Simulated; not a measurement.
NaTeH₆O₆F — ¹⁷O NMR of the central transition

Cell: a computed structure from the Materials Project (it need not be an observed phase).

```cif
data_NaTeH6O6F
_symmetry_space_group_name_H-M 'R3:H'
_symmetry_Int_Tables_number 146
_cell_length_a 6.1034
_cell_length_b 6.1034
_cell_length_c 13.4756
_cell_angle_alpha 90.000
_cell_angle_beta 90.000
_cell_angle_gamma 120.000
loop_
_atom_site_label
_atom_site_type_symbol
_atom_site_symmetry_multiplicity
_atom_site_Wyckoff_symbol
_atom_site_fract_x
_atom_site_fract_y
_atom_site_fract_z
Na Na 3 a 0.0000 0.0000 0.6238
Te Te 3 a 0.0000 0.0000 0.9972
H3 H 9 b 0.4591 0.4795 0.5244
H6 H 9 b 0.7803 0.7415 0.4209
O9 O 9 b 0.3503 0.4085 0.5849
O12 O 9 b 0.6165 0.5702 0.4125
F F 3 a 0.0000 0.0000 0.4439
```

One atom of each set is listed; the run and its k-mesh use a cell of 15 atoms with edges of 5.71, 5.71, 5.71 Å.

All values are calculated (DFT, r2SCAN, plane waves and PAW, scalar-relativistic, 500 eV cutoff, Γ-centred 4×4×4 k-points, Fermi–Dirac smearing 0.02 eV), not measured.

¹⁷O has I = 5/2 and Q = -25.58 mb (Pyykkö 2018); at 16.4 T its Larmor frequency is ν₀ = 94.7 MHz. Only the quadrupole interaction is simulated: positions count from each site's isotropic chemical shift, and J coupling is left out, as are shift anisotropy and dipolar coupling, which fast spinning averages.

Q: Give C_Q, η, the quadrupolar product P_Q = |C_Q|(1 + η²/3)^½, the second-order isotropic shift and the breadth of the pattern (fast magic-angle spinning) for each O site.

A: 

| site | first shell | C_Q (MHz) | η | P_Q (MHz) | δ_QIS (ppm) | breadth (kHz) |
| --- | --- | --- | --- | --- | --- | --- |
| O9 | 1 H at 1.00 Å, 1 Te at 1.95 Å, angle 113°; also 1 Na at 2.39 Å | 7.96 | 0.91 | 8.99 | -54.1 | 11.4 |
| O12 | 1 H at 1.03 Å, 1 Te at 1.96 Å; also 1 H at 1.72 Å, 1 Na at 2.66 Å | 7.43 | 0.93 | 8.43 | -47.6 | 10.0 |

δ_QIS = −(ν_Q²/30ν₀²)[I(I+1) − 3/4](1 + η²/3) × 10⁶ ppm with ν_Q = 3|C_Q|/[2I(2I−1)]; it falls as 1/B₀² in ppm, and the breadth as 1/B₀ in kHz.

At this cell the principal stresses reach 5 GPa in size with r2SCAN, which can matter for small gradients. The largest force is 0.6 eV/Å, so the atoms aren't at the calculated equilibrium and relaxing them would move these values. Without spin–orbit coupling the gradients at and beside Te can be off by some per cent, at some sites by more.

The run behind this (15 atoms in its input) took 41 s of wall time on one thread of Arm Neoverse V1. Launch command: `dft run input.yaml --threads 1 --pin off --max-ram 2560MiB --backend cpu --events-out ev --progress --plain --runs-dir out`. The host was shared, and the program was a development build.
